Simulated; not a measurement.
**Hf3N4: computed properties**

All numbers below come from DFT PBEsol, scalar-relativistic, plane waves, PAW.

Cutoff 420 eV; k points 6×6×6 on the computed 14-atom cell (Γ-centred); Gaussian smearing, width 0.02 eV; no spin polarisation.

The structure is relaxed at this level of theory with its symmetry kept. Whether it is the stable form of this composition wasn't checked.

```cif
data_structure
_symmetry_space_group_name_H-M 'Fd-3m:1'
_symmetry_Int_Tables_number 227
_cell_length_a 9.0046
_cell_length_b 9.0046
_cell_length_c 9.0046
_cell_angle_alpha 90.000
_cell_angle_beta 90.000
_cell_angle_gamma 90.000
_cell_volume 730.12
loop_
_atom_site_label
_atom_site_type_symbol
_atom_site_symmetry_multiplicity
_atom_site_Wyckoff_symbol
_atom_site_fract_x
_atom_site_fract_y
_atom_site_fract_z
_atom_site_occupancy
Hf1 Hf 16 c 0.87500 0.87500 0.12500 1
Hf2 Hf 8 b 0.25000 0.75000 0.25000 1
N1 N 32 e 0.13274 0.13274 0.36726 1
```

```
Space group                                                                                                                                 : Fd-3m (No. 227)
Volume per atom                                                                                                                             : 13.04 Å³
Formation energy from the elements' standard states (uncorrected)                                                                           : -1.695 eV/atom
Kohn–Sham band gap                                                                                                                          : 0.78 eV, indirect from X to Γ
Löwdin character of the top 1 eV of the valence band                                                                                        : N 2p 87 %, Hf 5d 8 %
Löwdin character of the lowest 1 eV of the conduction band                                                                                  : Hf 5d 84 %, N 2p 14 %
Electron masses at the edge by Cartesian direction of the standard setting (m_e; degenerate bands sorted by energy; no spin-orbit coupling) : x: 0.64, 0.15; y: 0.64, 0.15; z: 0.64, 0.15
Hole masses at the edge by Cartesian direction of the standard setting (m_e; degenerate bands sorted by energy; no spin-orbit coupling)     : x: 1.9, 1.9; y: 0.48, 0.48; z: 0.48, 0.48
Bulk modulus                                                                                                                                : 227 GPa
Its pressure derivative                                                                                                                     : 4.0
Electronic dielectric constant xx, yy, zz of the standard setting (independent particles)                                                   : 10.0, 10.0, 10.0
```

Spin-orbit coupling is left out, which matters for the bands of heavy elements.

Cost: 12 runs of about 13 core-minutes in all, on Oxide Virtual Turin-like Processor (Zen 5) (shared hosts).